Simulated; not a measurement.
InTe:

```
CELL_PARAMETERS angstrom
0.00000 3.08000 3.08000
3.08000 0.00000 3.08000
3.08000 3.08000 0.00000
ATOMIC_POSITIONS crystal
Te 0.50000 0.50000 0.50000
In 0.00000 0.00000 0.00000
```

Base run:

- Program: an electronic-structure code
- Functional: PBE0
- Potentials or basis: all-electron PAW datasets made for the crystal
- Cutoff: 270 eV (chosen from the basis error)
- k mesh: 6 × 6 × 6
- Occupations: fermi-dirac, width 0.05 eV
- Spin: no spin polarisation

Its results: band gap on the k mesh none (metal or under the smearing width); pressure 1.2 GPa.

**Question.** The run is repeated on the same cell with these changes: functional from PBE0 to PBEsol; cutoff from 270 eV (chosen from the basis error) to 240 eV (chosen from the basis error). What comes out?

**Answer.** Band gap on the k mesh none (metal or under the smearing width); pressure 0.0 GPa.

Caveats: the k mesh is thin for a metal, which can move the energy by tens of meV per atom.

The runs don't all hold the same shells in valence.

Wall time of the runs with 2 atoms in the input: PBEsol single point, 2.1 s; PBE0 single point, 1.7 min. They ran on 2 threads of AMD EPYC 7R13 (Zen 3). The times give a sense of scale, and aren't a controlled comparison. The hosts were shared with other jobs. The program was a development build.
